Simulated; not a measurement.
The cell comes from COD entry 1510492, which wasn't checked; take it as a given geometry.

A run of the program printed the following.

```
Cu: projections on atomic orbitals take those of the free atom 1s2 2s2 2p6 3s2 3p6 3d10 4s1, of charge +0.00 (hamiltonian.pseudopotentials.projection_atoms)
Au: projections on atomic orbitals take those of the free atom 1s2 2s2 2p6 3s2 3p6 3d10 4s2 4p6 4d10 4f14 5s2 5p6 5d10 6s1, of charge +0.00 (hamiltonian.pseudopotentials.projection_atoms)
LAPW: plane waves up to 8.301 Å⁻¹, error target 1.0e-3 eV per atom; small_component_spin mean_spin; Cu in spheres of 1.407 Å, 19 of its electrons in bands, Dirac shells []; Au in spheres of 1.407 Å, 43 of its electrons in bands, Dirac shells []
Engine: dft
Pseudopotentials: kind: all_electron
Pseudopotential: Cu, LAPW, valence charge 19, Koelling and Harmon's equation, gaussian nucleus
Pseudopotential: Au, LAPW, valence charge 43, Koelling and Harmon's equation, gaussian nucleus
Functional definition: PBE
  parameter kappa = 0.804
  parameter beta = 0.06672455060314922
  exchange = pbe_x(kappa = kappa, mu = beta*pi^2/3)
  correlation = pbe_c(beta = beta)
Crystal: 4 atoms, lattice volume = 63.045 Å³
Basis set: ecut = 262.54874305113293 eV, 619 PW (Γ), exchange–correlation at level 2
Bands: 89, of which v1, the nominal top of the filled ones, is band 74 counted from 1 (73 counted from 0)
Symmetry: 48 space group operations
Space group: Pm-3m (ITA 221), of the structure as read, at distance tolerance 4.0e-5 Å
k-points: 35 of 729
Non-local potential: Cu, projectors of the file, none
Non-local potential: Au, projectors of the file, none
Initial density: superposition of atomic densities (chi_scale 0.1, normalization cell, long waves kept (reshape's long-wave potential 0.00 eV rms))
Initial wavefunctions: plane waves of lowest kinetic energy (no species holds an atomic orbital)
Functional: x = pbe(κ = 0.804, μ = 0.2195149727645171), c = pbe(β = 0.06672455060314922)
iter 1 solved again at ethr=1.75e-4 eV; its pass at ethr=1.00e-1 eV (dr2=2.59e-1 eV) is discarded
SCF iter   1: F=—  HF=-1596710.327394 eV  |F-HF|=—  |Δ(HF+E_count)|=         —  Δρ=2.65e-2  dr2=2.59e-1  ethr=1.75e-4  ⟨swp⟩=2.9  Hψ=19483  notcnv=0
preconditioner: auto → LDOS  [metal: Δε(μ)=0.035 eV  Ē_g=14.109 eV  σ=0.050 eV  W_gap=0.17  n_scr=26 (ndim 8)  ℏωp=31.0 eV  f_vac=0.029  D(μ)=1.33/eV (n_scr^D=6)  β→1.0]
SCF iter   2: F=—  HF=-1596712.217117 eV  |F-HF|=—  |Δ(HF+E_count)|=    1.89e0  Δρ=1.40e-2  dr2=1.74e-1  ethr=1.75e-4  ⟨swp⟩=3.0  Hψ=10537  notcnv=0  recentre
SCF iter   3: F=—  HF=-1596709.061869 eV  |F-HF|=—  |Δ(HF+E_count)|=    3.16e0  Δρ=7.05e-3  dr2=1.84e-2  ethr=1.18e-4  ⟨swp⟩=3.0  Hψ=10299  notcnv=0
SCF iter   4: F=—  HF=-1596708.985735 eV  |F-HF|=—  |Δ(HF+E_count)|=   7.61e-2  Δρ=2.47e-3  dr2=4.39e-3  ethr=1.24e-5  ⟨swp⟩=2.1  Hψ=9052  notcnv=0
iter 5 solved again at ethr=2.21e-7 eV; its pass at ethr=2.97e-6 eV (dr2=3.27e-4 eV) is discarded
SCF iter   5: F=—  HF=-1596708.980771 eV  |F-HF|=—  |Δ(HF+E_count)|=   4.96e-3  Δρ=9.56e-4  dr2=3.26e-4  ethr=2.21e-7  ⟨swp⟩=2.0  Hψ=15368  notcnv=0
SCF iter   6: F=—  HF=-1596708.981026 eV  |F-HF|=—  |Δ(HF+E_count)|=   2.55e-4  Δρ=2.59e-4  dr2=2.59e-5  ethr=2.21e-7  ⟨swp⟩=3.0  Hψ=9132  notcnv=0
SCF iter   7: F=—  HF=-1596708.981040 eV  |F-HF|=—  |Δ(HF+E_count)|=   1.42e-5  Δρ=6.37e-5  dr2=2.66e-6  ethr=1.75e-8  ⟨swp⟩=3.0  Hψ=9131  notcnv=0
SCF iter   8: F=—  HF=-1596708.981042 eV  |F-HF|=—  |Δ(HF+E_count)|=   1.26e-6  Δρ=6.38e-6  dr2=4.08e-8  ethr=1.80e-9  ⟨swp⟩=3.0  Hψ=9241  notcnv=0
SCF iter   9: F=-1596708.981042 eV  HF=-1596708.981042 eV  |F-HF|=2.28e-8  |Δ(HF+E_count)|=   2.26e-8  Δρ=1.90e-6  dr2=3.88e-9  ethr=2.75e-11  ⟨swp⟩=2.3  Hψ=9043  notcnv=0
SCF 1 converged in 9 iterations: F = -1596708.981042 eV  dr2 = 3.88e-9
NSCF: frozen V_eff on 57 k-points
SCF converged after 9 iterations
Free energy (F): -1596708.981042 eV
Harris-Foulkes:  -1596708.981042 eV  (|F-HF|=2.28e-8)
Internal energy: -1596708.973047 eV  (E = F + TS)
E sigma→0 (E₀):  -1596708.977044 eV
Entropy (-TS):   -0.007994 eV (-1.999 meV/atom)
Fermi energy:    23.676400 eV
--- Per-component energies (eV) ---
  E_band       = -11973.571978
  E_kinetic    = 1814376.109445
  E_xc         = -31587.189821
  E_electrostatic = -3379497.892672  (all electrons and nuclei)
  E_smearing   = -0.007994  (= −TS)
  E_closure    = 0.000000  (closes the sum)
  E_atoms      = -1596695.522297  (free atoms, spherical and without spin; not in F)
  Σ components = -1596708.981042   (vs F -1596708.981042, Δ=0.00e0)
  Basis errors (estimates in eV, not in F): energy 1.7e-4 per atom: plane waves 1.5e-4 (1.1e-4 summed), levels above the bands 2.0e-151, relativity 4.6e-8, radial functions 2.5e-5, core shells 3.0e-8; eigenvalues (radial functions only) 2.0e-6; not estimated: angular momenta, meshes, grids; target (lapw.basis_error) 1.0e-3; muffin-tin radii Cu 1.407 Å, Au 1.407 Å
--- Forces (eV/Å), atoms counted from 1 ---
  atom   1  Cu     0.00000000    -0.00000000     0.00000000
  atom   2  Au    -0.00000000    -0.00000000    -0.00000000
  atom   3  Au    -0.00000000     0.00000000    -0.00000000
  atom   4  Au    -0.00000000     0.00000000     0.00000000
  max |Σ_I F_I| component: 5.42e-29 eV/Å
--- Stress (GPa, compression-positive) ---
        8.088927       0.000000       0.000000
        0.000000       8.088927       0.000000
        0.000000       0.000000       8.088927
  P = ⅓ Tr σ = 8.0889 GPa (80.889 kbar)
--- Band table (eV; the first three rows and the last of 35) ---
  k-point 0: bands = ["-299.3204", "-299.3204", "-299.3204", "-299.3204", "-299.3204", "-299.3204", "-299.3184", "-299.3184", "-299.3184", "-299.3133", "-299.3133", "-299.3133", "-299.2983", "-299.2983", "-299.2983", "-88.4000", "-82.0426", "-82.0248", "-82.0248", "-55.0724", "-55.0716", "-55.0716", "-55.0685", "-55.0685", "-55.0685", "-55.0599", "-55.0599", "-55.0599", "-55.0597", "-55.0597", "-55.0597", "-55.0565", "-55.0565", "-55.0565", "-55.0562", "-55.0562", "-55.0562", "-55.0494", "-55.0494", "-55.0494", "-45.7962", "-45.7962", "-45.7962", "-33.5854", "-33.5854", "-33.5854", "-33.4496", "-33.4496", "-33.4496", "-33.3855", "-33.3855", "-33.3855", "13.7070", "16.1397", "16.9693", "16.9693", "16.9693", "17.0813", "17.0813", "19.5102", "19.5102", "19.5102", "20.7766", "20.7766", "21.7314", "21.9871", "21.9871", "22.1156", "22.1156", "22.1156", "22.1955", "22.1955", "22.1955", "24.6581", "24.6581", "24.6581", "29.6386", "29.6386", "30.4368", "33.4304", "33.4304", "33.4304", "34.8339", "34.8339", "34.8339", "39.2833", "40.9477", "40.9477", "41.5664"]
  k-point 1: bands = ["-299.3204", "-299.3204", "-299.3204", "-299.3204", "-299.3204", "-299.3204", "-299.3184", "-299.3184", "-299.3184", "-299.3133", "-299.3133", "-299.3133", "-299.2983", "-299.2983", "-299.2983", "-88.4000", "-82.0422", "-82.0253", "-82.0248", "-55.0723", "-55.0716", "-55.0716", "-55.0685", "-55.0685", "-55.0685", "-55.0599", "-55.0599", "-55.0599", "-55.0597", "-55.0597", "-55.0597", "-55.0565", "-55.0565", "-55.0565", "-55.0562", "-55.0562", "-55.0562", "-55.0494", "-55.0494", "-55.0494", "-45.7962", "-45.7962", "-45.7962", "-33.5821", "-33.5821", "-33.5797", "-33.4504", "-33.4504", "-33.4497", "-33.3918", "-33.3880", "-33.3880", "13.8534", "16.2281", "17.0093", "17.0461", "17.0461", "17.1053", "17.1911", "19.4499", "19.5277", "19.5277", "20.6786", "20.7952", "21.6269", "21.6822", "21.6822", "21.9275", "21.9575", "22.0904", "22.0904", "22.1159", "22.1957", "23.7832", "25.2159", "25.2159", "29.6039", "29.8643", "31.1194", "33.4358", "33.4358", "33.4571", "34.3169", "34.8116", "34.8116", "39.3682", "40.9675", "41.8648", "41.9043"]
  k-point 2: bands = ["-299.3204", "-299.3204", "-299.3204", "-299.3204", "-299.3204", "-299.3204", "-299.3184", "-299.3184", "-299.3184", "-299.3133", "-299.3133", "-299.3133", "-299.2983", "-299.2983", "-299.2983", "-88.4000", "-82.0408", "-82.0267", "-82.0248", "-55.0723", "-55.0717", "-55.0716", "-55.0685", "-55.0685", "-55.0685", "-55.0599", "-55.0599", "-55.0599", "-55.0598", "-55.0598", "-55.0597", "-55.0565", "-55.0565", "-55.0565", "-55.0563", "-55.0563", "-55.0562", "-55.0494", "-55.0494", "-55.0494", "-45.7962", "-45.7962", "-45.7962", "-33.5731", "-33.5731", "-33.5631", "-33.4532", "-33.4532", "-33.4502", "-33.4096", "-33.3944", "-33.3944", "14.2798", "16.4718", "17.1197", "17.1558", "17.2733", "17.2733", "17.5034", "19.2886", "19.5551", "19.5551", "20.3973", "20.8387", "20.8807", "20.8807", "21.3207", "21.7379", "21.8591", "21.8591", "21.8878", "22.1165", "22.1960", "22.2191", "26.3660", "26.3660", "29.5113", "29.5299", "32.9541", "32.9541", "33.1351", "33.3759", "33.6933", "35.2883", "35.2883", "39.5838", "40.7425", "41.8368", "42.1050"]
  k-point 34: bands = ["-299.3204", "-299.3204", "-299.3204", "-299.3204", "-299.3204", "-299.3204", "-299.3184", "-299.3184", "-299.3184", "-299.3133", "-299.3133", "-299.3133", "-299.2983", "-299.2983", "-299.2983", "-88.4000", "-82.0311", "-82.0306", "-82.0306", "-55.0719", "-55.0719", "-55.0719", "-55.0689", "-55.0689", "-55.0675", "-55.0602", "-55.0602", "-55.0602", "-55.0596", "-55.0596", "-55.0596", "-55.0568", "-55.0568", "-55.0568", "-55.0559", "-55.0559", "-55.0559", "-55.0498", "-55.0491", "-55.0491", "-45.7963", "-45.7963", "-45.7963", "-33.6585", "-33.5458", "-33.5452", "-33.5452", "-33.4141", "-33.4141", "-33.3832", "-33.3832", "-33.3828", "16.4169", "16.4401", "16.5287", "16.5287", "18.6297", "18.6297", "18.7216", "19.3252", "19.4816", "19.4816", "19.9746", "19.9746", "21.2761", "21.2761", "21.5526", "21.7660", "21.9252", "21.9252", "21.9857", "22.0079", "22.0079", "23.0268", "23.1283", "23.1283", "26.7927", "26.7927", "27.3040", "28.1506", "38.4152", "38.7377", "38.7377", "38.7651", "39.8797", "39.9905", "39.9905", "41.4652", "41.4652"]
--- Löwdin populations: 4 sites ---
  site symbol       q [e]
     0     Cu     28.8047
     1     Au     78.8498
     2     Au     78.8498
     3     Au     78.8498
  spilling = 0.002428 (of n_electrons = 266.000000)
```

The cell and starting positions:

```
CELL_PARAMETERS angstrom
3.98000 0.00000 0.00000
0.00000 3.98000 0.00000
0.00000 0.00000 3.98000
ATOMIC_POSITIONS crystal
Cu 0.00000 0.00000 0.00000
Au 0.00000 0.50000 0.50000
Au 0.50000 0.00000 0.50000
Au 0.50000 0.50000 0.00000
```

Parts of the input that the log doesn't repeat:

```yaml
  band_path:
    path:
      - [0.0, 0.0, 0.0]
      - [0.0, 0.5, 0.0]
      - [0.5, 0.5, 0.0]
      - [0.0, 0.0, 0.0]
      - [0.5, 0.5, 0.5]
      - [0.0, 0.5, 0.0]
      - [0.5, 0.5, 0.5]
      - [0.5, 0.5, 0.0]
    npoints: 8
output:
  forces: true
  stress: true
  eigenvalues: true
  populations: true
  dos: { projected: true, de: 0.2, e_range: [-14, 8] }
```

(1) Write the input that produced this log.

## Answers

(1) 
```yaml
crystal:
  lattice:
    - [3.98, 0.0, 0.0]
    - [0.0, 3.98, 0.0]
    - [0.0, 0.0, 3.98]
  atoms:
    - { symbol: Cu, position: [0.0, 0.0, 0.0] }
    - { symbol: Au, position: [0.0, 0.5, 0.5] }
    - { symbol: Au, position: [0.5, 0.0, 0.5] }
    - { symbol: Au, position: [0.5, 0.5, 0.0] }
kpoints:
  mp_grid: { grid: [9, 9, 9] }
  band_path:
    path:
      - [0.0, 0.0, 0.0]
      - [0.0, 0.5, 0.0]
      - [0.5, 0.5, 0.0]
      - [0.0, 0.0, 0.0]
      - [0.5, 0.5, 0.5]
      - [0.0, 0.5, 0.0]
      - [0.5, 0.5, 0.5]
      - [0.5, 0.5, 0.0]
    npoints: 8
scf:
  occupations: { method: fermi_dirac, width: 0.05 }
hamiltonian:
  xc: pbe
  pseudopotentials: { kind: all_electron, lapw: { basis_error: 0.001 } }
output:
  forces: true
  stress: true
  eigenvalues: true
  populations: true
  dos: { projected: true, de: 0.2, e_range: [-14, 8] }
```
This is the input that was run; digits and keys that the log doesn't show could differ in an equivalent one.

Time and hardware: the run behind this (4 atoms in its input) took 65 s of wall time on one thread (processor not recorded). Command: `dft run input.yaml --threads 1 --pin off --max-ram 3072MiB --backend cpu --events-out ev --progress --plain --runs-dir out`. The program was a development build.
